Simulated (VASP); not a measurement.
# TaS2 (R3m) in VASP: settings compared

One crystal, TaS2, is run at these levels: PBEsol, PBE; tasks: atomic charges, electron localisation function.

Everything below comes from runs of VASP 6.6.1. Logs are shortened: lines on timing, memory, paths and dates and some standing lists are left out, and cuts for length are marked.

### Step 1. Starting point

The structure is trigonal, space group R3m (No. 160). Conventional cell: a = 3.338 Å, b = 3.338 Å, c = 18.985 Å, α = 90.00°, β = 90.00°, γ = 120.00°. Ta (site symmetry 3m) has 6 S at 2.47 Å as nearest neighbours. S (site symmetry 3m) is surrounded by 3 Ta at 2.47 Å. S (site symmetry 3m) has 3 Ta at 2.47 Å as nearest neighbours.

Measurements of this composition are mostly on another form, of space group No. 194.

### Step 2. Atomic charges, PBEsol

Contents of INCAR:

```
ALGO     = Normal         # electronic algorithm
EDIFF    = 1E-7           # SCF threshold, eV
ENCUT    = 520            # plane-wave cutoff, eV
GGA      = PS             # functional
ISIF     = 2              # what is computed and relaxed
ISMEAR   = 0              # smearing method
LASPH    = True           # aspherical terms in the spheres
LCHARG   = True           # write CHGCAR
LELF     = True           # ELF
LORBIT   = 10             # projections on sites
LREAL    = False          # projectors in reciprocal space
LVHAR    = True         
LWAVE    = False          # write WAVECAR
NELM     = 100            # most SCF steps
PREC     = Accurate       # precision mode
SIGMA    = 0.02           # smearing width, eV
```

Contents of KPOINTS:

```
k-points
0
Gamma
  9 9 9
```

Contents of POSCAR:

```
TaS2
1.0
    1.6688130158      0.9634896439      6.3284135830
   -1.6688130158      0.9634896439      6.3284135830
    0.0000000000     -1.9269792878      6.3284135830
Ta S
1 2
Direct
    0.1667489900      0.1667489900      0.1667489900
    0.4184459300      0.4184459300      0.4184459300
    0.5818050800      0.5818050800      0.5818050800
```

Potentials or basis: VASP PAW PBE potentials, release 64 (Ta_pv, S).

Started as:

```sh
> cat potpaw_PBE.64/Ta_pv/POTCAR potpaw_PBE.64/S/POTCAR > POTCAR
> mpirun -np 1 vasp_std > vasp.out
```

OUTCAR:

```text
EDIFF = 1E-7
   ENCUT = 520
   GGA = PS
   ISIF = 2
   ISMEAR = 0
   LASPH = True
   LORBIT = 10
   LREAL = False
   NELM = 100
   PREC = Accurate

 ion  position               nearest neighbor table
   1  0.167  0.167  0.167-   2 2.47   2 2.47   2 2.47   3 2.47   3 2.47   3 2.47
   2  0.418  0.418  0.418-   1 2.47   1 2.47   1 2.47
   3  0.582  0.582  0.582-   1 2.47   1 2.47   1 2.47

  LATTYP: Found a trigonal (rhomboedric) cell.
 ALAT       =     6.6152904436
 COS(alpha) =     0.8727237066

  Lattice vectors:

 A1 = (   1.6688130158,   0.9634896439,   6.3284135830)
 A2 = (  -1.6688130158,   0.9634896439,   6.3284135830)
 A3 = (   0.0000000000,  -1.9269792878,   6.3284135830)

Analysis of symmetry for initial positions (statically):
=====================================================================
 Subroutine PRICEL returns:
 Original cell was already a primitive cell.

 Routine SETGRP: Setting up the symmetry group for a
 trigonal (rhombohedral) supercell.

 Subroutine GETGRP returns: Found  6 space group operations
 (whereof  6 operations were pure point group operations)
 out of a pool of 12 trial point group operations.

The static configuration has the point symmetry C_3v.

Analysis of symmetry for dynamics (positions and initial velocities):
=====================================================================
 Subroutine PRICEL returns:
 Original cell was already a primitive cell.

 Routine SETGRP: Setting up the symmetry group for a
 trigonal (rhombohedral) supercell.

 Subroutine GETGRP returns: Found  6 space group operations
 (whereof  6 operations were pure point group operations)
 out of a pool of 12 trial point group operations.

The dynamic configuration has the point symmetry C_3v.

 Subroutine INISYM returns: Found  6 space group operations
 (whereof  6 operations are pure point group operations),
 and found     1 'primitive' translations

----------------------------------------------------------------------------------------

                                     Primitive cell

  volume of cell :      61.0521

  direct lattice vectors                    reciprocal lattice vectors
     1.668813016  0.963489644  6.328413583     0.299614154  0.172982312  0.052672495
    -1.668813016  0.963489644  6.328413583    -0.299614154  0.172982312  0.052672495
     0.000000000 -1.926979288  6.328413583     0.000000000 -0.345964625  0.052672495

  length of vectors
     6.615290444  6.615290444  6.615290444     0.349951302  0.349951302  0.349951302

  position of ions in fractional coordinates (direct lattice)
     0.166748990  0.166748990  0.166748990
     0.418445930  0.418445930  0.418445930
     0.581805080  0.581805080  0.581805080

  ion indices of the primitive-cell ions
   primitive index   ion index
                 1           1
                 2           2
                 3           3

----------------------------------------------------------------------------------------

 KPOINTS: k-points

Automatic generation of k-mesh.
 Grid dimensions read from file:
 generate k-points for:    9    9    9

 Generating k-lattice:

  Cartesian coordinates                     Fractional coordinates (reciprocal lattice)
     0.033290462  0.019220257  0.005852499     0.111111111  0.000000000  0.000000000
    -0.033290462  0.019220257  0.005852499     0.000000000  0.111111111  0.000000000
     0.000000000 -0.038440514  0.005852499     0.000000000  0.000000000  0.111111111

  Length of vectors
     0.038883478  0.038883478  0.038883478

  Shift w.r.t. Gamma in fractional coordinates (k-lattice)
     0.000000000  0.000000000  0.000000000

 Subroutine IBZKPT returns following result:
 ===========================================

 Found     85 irreducible k-points:

 Following reciprocal coordinates:
            Coordinates               Weight
  0.000000  0.000000  0.000000      1.000000
  0.111111 -0.000000  0.000000      6.000000
  0.222222  0.000000  0.000000      6.000000
  0.333333 -0.000000  0.000000      6.000000
  0.444444  0.000000  0.000000      6.000000
  0.111111  0.111111  0.000000      6.000000
[... 16 lines left out ...]
 -0.333333  0.333333  0.000000      6.000000
  0.444444  0.444444  0.000000      6.000000
 [... further k-points ...]
   k-points           NKPTS =     85   k-points in BZ     NKDIM =     85   number of bands    NBANDS=     15
   number of dos      NEDOS =    301   number of ions     NIONS =      3
   total plane-waves  NPLWV = 125000
   dimension x,y,z NGX =    50 NGY =   50 NGZ =   50
   dimension x,y,z NGXF=   100 NGYF=  100 NGZF=  100
   ions per type =               1   2
   NGX,Y,Z   is equivalent  to a cutoff of  12.57, 12.57, 12.57 a.u.
   NGXF,Y,Z  is equivalent  to a cutoff of  25.13, 25.13, 25.13 a.u.
 SYSTEM =  unknown system
   PREC   = accura    normal or accurate (medium, high low for compatibility)
   ISTART =      0    job   : 0-new  1-cont  2-samecut
   ICHARG =      2    charge: 1-file 2-atom 10-const
   ISPIN  =      1    spin polarized calculation?
   LNONCOLLINEAR =      F non collinear calculations
   LSORBIT =      F    spin-orbit coupling
   LASPH  =      T    aspherical Exc in radial PAW
   ENCUT  =  520.0 eV  38.22 Ry    6.18 a.u.  12.30 12.30 12.30*2*pi/ulx,y,z
   NELM   =    100;   NELMIN=  2; NELMDL= -5     # of ELM steps
   EDIFF  = 0.1E-06   stopping-criterion for ELM
   LREAL  =      F    real-space projection
   EDIFFG = 0.1E-05   stopping-criterion for IOM
   NSW    =      0    number of steps for IOM
   IBRION =     -1    ionic relax: 0-MD 1-quasi-New 2-CG
   NFREE  =      0    steps in history (QN), initial steepest desc. (CG)
   ISIF   =      2    stress and relaxation
   ISYM   =      2    0-nonsym 1-usesym 2-fastsym
   POTIM  = 0.5000    time-step for ionic-motion
   TEBEG  =    0.0;   TEEND  =   0.0 temperature during run
   PSTRESS=    0.0 pullay stress
   NELECT =      23.0000    total number of electrons
   NUPDOWN=      -1.0000    fix difference up-down
   EMIN   =  10.00;   EMAX   =-10.00  energy-range for DOS
   EFERMI =   0.00;   METHOD = LEGACY
   ISMEAR =     0;   SIGMA  =   0.02  broadening in eV -4-tet -1-fermi 0-gaus
   EFERMI_NEDOS =   21; number of points for ismear=-14 and -15
   IALGO  =     38    algorithm
   IMIX   =      4    mixing-type and parameters
     AMIX     =   0.40;   BMIX     =  1.00
     AMIX_MAG =   1.60;   BMIX_MAG =  1.00
  volume/ion in A,a.u.               =      20.35       137.33
  Fermi-wavevector in a.u.,A,eV,Ry     =   1.182362  2.234340 19.020674  1.397980
  Thomas-Fermi vector in A             =   2.318618
   LORBIT       =     10    0 simple, 1 ext, 2 COOP (PROOUT), +10 PAW based schemes
   GGA     = PS    functional components
   LHFCALC =     F    Hartree Fock is set to
   AEXX    =    0.0000 exact exchange contribution
   IVDW    =     0    specifies the selected vdW correction
   LEPSILON=     F    determine dielectric tensor
   LRPA    =     F    only Hartree local field effects (RPA)
 non-spin polarized calculation
 Gauss-broadening in eV      SIGMA  =   0.02
  energy-cutoff  :      520.00
  volume of cell :       61.05
 maximum number of plane-waves:      1667
 NGX is ok and might be reduce to    50
   NGX = 25   NGY = 25   NGZ = 25

 number of electron      23.0000001 magnetization

 Free energy of the ion-electron system (eV)
  ---------------------------------------------------
  ext. energy  EPLUGINS =         0.00000000
  ---------------------------------------------------
  free energy    TOTEN  =       -24.62400362 eV

  energy without entropy =      -24.62331024  energy(sigma->0) =      -24.62365693

 E-fermi :   4.0087     XC(G=0): -10.2974

 val. band max:        3.9974706683   @ k =   0.4444   0.2222   0.0000
 cond. band min:       4.0141655671   @ k =  -0.1111   0.3333   0.1111
 fundamental gap:      0.0166948988
 Fermi energy:         4.0087155665

 k-point     1 :       0.0000    0.0000    0.0000
  band No.  band energies     occupation
      1     -30.3907      2.00000
      2     -30.2831      2.00000
      3     -30.2831      2.00000
      4     -10.0451      2.00000
      5      -8.2106      2.00000
      6      -1.9611      2.00000
      7       1.5880      2.00000
      8       1.5880      2.00000
      9       2.7202      2.00000
     10       2.7202      2.00000
     11       3.5897      2.00000
     12       4.7838      0.00000
     13       7.2817      0.00000
     14       7.2817      0.00000
     15       7.5137      0.00000

 k-point     2 :       0.1111   -0.0000    0.0000
  band No.  band energies     occupation
      1     -30.3840      2.00000
      2     -30.3189      2.00000
      3     -30.2913      2.00000
      4      -9.8700      2.00000
      5      -8.1719      2.00000
      6      -1.7425      2.00000
      7       1.0877      2.00000
      8       1.7454      2.00000
      9       2.1830      2.00000
     10       2.4491      2.00000
     11       3.6321      2.00000
     12       4.7207      0.00000
     13       7.1006      0.00000
     14       7.3307      0.00000
     15       7.4030      0.00000

 k-point     3 :       0.2222    0.0000    0.0000
  band No.  band energies     occupation
      1     -30.4085      2.00000
      2     -30.3670      2.00000
      3     -30.3120      2.00000
      4      -9.3976      2.00000
      5      -8.0671      2.00000
      6      -1.2097      2.00000
      7       0.1289      2.00000
      8       1.2420      2.00000
      9       1.8965      2.00000
     10       2.1437      2.00000
     11       3.3488      2.00000
     12       4.2402      0.00000
     13       6.8677      0.00000
     14       7.2698      0.00000
     15       7.7891      0.00000

 k-point     4 :       0.3333   -0.0000    0.0000
  band No.  band energies     occupation
      1     -30.5083      2.00000
      2     -30.3476      2.00000
      3     -30.3354      2.00000
      4      -8.7902      2.00000
      5      -7.9346      2.00000
      6      -1.1886      2.00000
      7      -0.2081      2.00000
      8       0.3919      2.00000
      9       1.4051      2.00000
     10       2.5739      2.00000
     11       2.9801      2.00000
     12       3.6870      2.00000
     13       7.2752      0.00000
     14       7.3580      0.00000
     15       8.3739      0.00000
[... 307 lines left out ...]
 k-point    22 :      -0.4444    0.3333    0.0000
  band No.  band energies     occupation
      1     -30.5374      2.00000
      2     -30.4225      2.00000
      3     -30.3293      2.00000
      4      -8.0954      2.00000
      5      -7.8189      2.00000
      6      -1.0452      2.00000
      7      -0.7158      2.00000
      8       0.4278      2.00000
      9       0.9578      2.00000
     10       1.1844      2.00000
     11       2.4418      2.00000
     12       4.3662      0.00000
     13       6.9610      0.00000
     14       8.2218      0.00000
     15       8.6304      0.00000

 k-point    23 :      -0.3333    0.3333    0.0000
  band No.  band energies     occupation
      1     -30.5090      2.00000
      2     -30.4726      2.00000
      3     -30.3260      2.00000
      4      -7.9856      2.00000
      5      -7.7571      2.00000
      6      -0.9308      2.00000
      7      -0.6646      2.00000
      8       0.1104      2.00000
      9       0.5549      2.00000
     10       1.3444      2.00000
     11       2.3407      2.00000
     12       4.7430      0.00000
     13       6.3667      0.00000
     14       8.2407      0.00000
     15       8.8439      0.00000

 k-point    24 :       0.4444    0.4444    0.0000
  band No.  band energies     occupation
      1     -30.5724      2.00000
      2     -30.3506      2.00000
      3     -30.3349      2.00000
      4      -8.2745      2.00000
      5      -7.9127      2.00000
      6      -1.5965      2.00000
      7      -0.3673      2.00000
      8       0.3720      2.00000
      9       1.2040      2.00000
     10       2.3446      2.00000
     11       2.6915      2.00000
     12       3.7668      2.00000
     13       7.5672      0.00000
     14       7.9105      0.00000
     15       8.3140      0.00000

 [... further k-points ...]

------------------------ aborting loop because EDIFF is reached ----------------------------------------

  FORCE on cell =-STRESS in cart. coord.  units (eV):
  Direction    XX          YY          ZZ          XY          YZ          ZX
  --------------------------------------------------------------------------------------
  -------------------------------------------------------------------------------------
  Total       -1.3514181     -1.3514181     -0.3871983      0.0000000      0.0000000      0.0000000
  in kB      -35.4649612    -35.4649612    -10.1611590      0.0000000      0.0000000      0.0000000
  external PRESSURE =     -27.0303604 kB  Pullay stress =       0.0000000 kB

 VOLUME and BASIS-vectors are now :
 -----------------------------------------------------------------------------
  energy-cutoff  :      520.00
  volume of cell :       61.05
      direct lattice vectors                 reciprocal lattice vectors
     1.668813016  0.963489644  6.328413583     0.299614154  0.172982312  0.052672495
    -1.668813016  0.963489644  6.328413583    -0.299614154  0.172982312  0.052672495
     0.000000000 -1.926979288  6.328413583     0.000000000 -0.345964625  0.052672495

 POSITION                                       TOTAL-FORCE (eV/Angst)
 -----------------------------------------------------------------------------------
      0.00000      0.00000      3.16577         0.000000     -0.000000      0.000678
      0.00000      0.00000      7.94430         0.000000      0.000000      0.055819
      0.00000      0.00000     11.04571         0.000000     -0.000000     -0.056497
 -----------------------------------------------------------------------------------
    total drift:                                0.000000      0.000000     -0.000110

  FREE ENERGIE OF THE ION-ELECTRON SYSTEM (eV)
  ---------------------------------------------------
  free  energy   TOTEN  =       -24.6240036190 eV

  energy  without entropy=      -24.6233102409  energy(sigma->0) =      -24.62365693

 total charge

# of ion       s       p       d       tot
------------------------------------------
    1        0.298   6.212   2.310   8.819
    2        1.345   2.359   0.000   3.704
    3        1.345   2.359   0.000   3.704
--------------------------------------------------
tot          2.989  10.930   2.310  16.228
```

It took 2.1 min on 1 thread of Intel Xeon 6975P-C (Granite Rapids), shared host; peak memory 0.37 GiB.

Results:

```yaml
Free_energy: -24.6240 eV
Pressure: -2.7 GPa
Largest_force: 0.056 eV/Å
Band_gap_on_the_k_mesh: none (metal or under the smearing width)
Valence_electrons_inside_the_program's_atomic_spheres: Ta 8.82; S 3.70
```

Forces in eV/Å, atoms in the order of the input:
```
Ta   0.000  0.000  0.001
S    0.000  0.000  0.056
S    0.000  0.000 -0.056
```

Levels at points of the mesh, in eV from the Fermi level:
```csv
k point,band 8,band 9,band 10,band 11,band 12,band 13,band 14,band 15
"(0.00, 0.00, 0.00)",-2.42,-1.29,-1.29,-0.42,0.78,3.27,3.27,3.50
```

Caveat: the PAW data sets were made with another functional, which shifts forces and pressure a little. Spin-orbit coupling is left out, which matters for the levels of Ta.

### Step 3. Electron localisation function, PBEsol

Contents of INCAR:

```
SYSTEM = TaS2
PREC = Accurate ; ENCUT = 520
EDIFF = 1E-7 ; ISMEAR = 0
SIGMA = 0.02 ; LREAL = .False.
LASPH = .True. ; NELM = 60
ALGO = Fast ; ISIF = 2
LWAVE = .False. ; LCHARG = .True.
GGA = PS ; LELF = .True.
```

Contents of KPOINTS:

```
regular mesh
0
Gamma
  9 9 9
  0 0 0
```

POSCAR is that of step 2.

Potentials or basis: VASP PAW PBE potentials, release 64 (Ta_pv, S).

Started as:

```sh
> cat potpaw_PBE.64/Ta_pv/POTCAR potpaw_PBE.64/S/POTCAR > POTCAR
> mpirun -np 1 vasp_std > vasp.out
```

Run time: 2.9 min. Hardware: 1 thread of Intel Xeon 6975P-C (Granite Rapids), shared host; peak memory 0.38 GiB.

It converged, with:

```
Free energy            : -24.6240 eV
Pressure               : -2.7 GPa
Largest force          : 0.057 eV/Å
Band gap on the k mesh : none (metal or under the smearing width)
```

Forces on the atoms (eV/Å):
```
Ta   0.000  0.000  0.001
S    0.000  0.000  0.056
S    0.000  0.000 -0.057
```

Stress tensor (GPa, compression positive):
```
-3.55  0.00  0.00
 0.00 -3.55  0.00
 0.00  0.00 -1.02
```

Levels at points of the mesh, in eV from the Fermi level:
```csv
k point,band 8,band 9,band 10,band 11,band 12,band 13,band 14,band 15
"(0.00, 0.00, 0.00)",-2.42,-1.29,-1.29,-0.42,0.78,3.27,3.33,3.51
```

Caveat: the PAW data sets were made with another functional, which shifts forces and pressure a little.

### Step 4. Atomic charges, PBE

Contents of INCAR:

```
  PREC = Accurate
  ENCUT = 520
  EDIFF = 1E-6
  ISMEAR = 0
  SIGMA = 0.02
  LREAL = F
  LASPH = T
  NELM = 80
  ALGO = Normal
  ISIF = 2
  LWAVE = F
  LCHARG = T
  GGA = PE
  LORBIT = 10
  LELF = T
  LVHAR = T
```

Contents of KPOINTS:

```
regular mesh
0
Gamma
  9 9 9
```

POSCAR is that of step 3.

Started as:

```sh
> cat potpaw_PBE.64/Ta_pv/POTCAR potpaw_PBE.64/S/POTCAR > POTCAR
> mpirun -np 1 vasp_std > vasp.out
```

Wall time 2.5 min (1 thread of Intel Xeon Platinum 8488C (Sapphire Rapids), shared host); peak memory 0.37 GiB.

Results (log left out):

```yaml
Free_energy: -23.2112 eV
Pressure: 1.3 GPa
Largest_force: 0.199 eV/Å
Band_gap_on_the_k_mesh: none (metal or under the smearing width)
Valence_electrons_inside_the_program's_atomic_spheres: Ta 8.81; S 3.73
```

Forces in eV/Å, atoms in the order of the input:
```
Ta   0.000  0.000  0.002
S    0.000  0.000 -0.199
S    0.000  0.000  0.198
```

Stress tensor (GPa, compression positive):
```
0.70 0.00 0.00
0.00 0.70 0.00
0.00 0.00 2.60
```

Levels at points of the mesh, in eV from the Fermi level:
```csv
k point,band 7,band 8,band 9,band 10,band 11,band 12,band 13,band 14,band 15
"(0.00, 0.00, 0.00)",-2.44,-2.44,-1.33,-1.33,-0.47,0.80,3.26,3.26,3.47
```

(Part 1 of 2 ends here.)
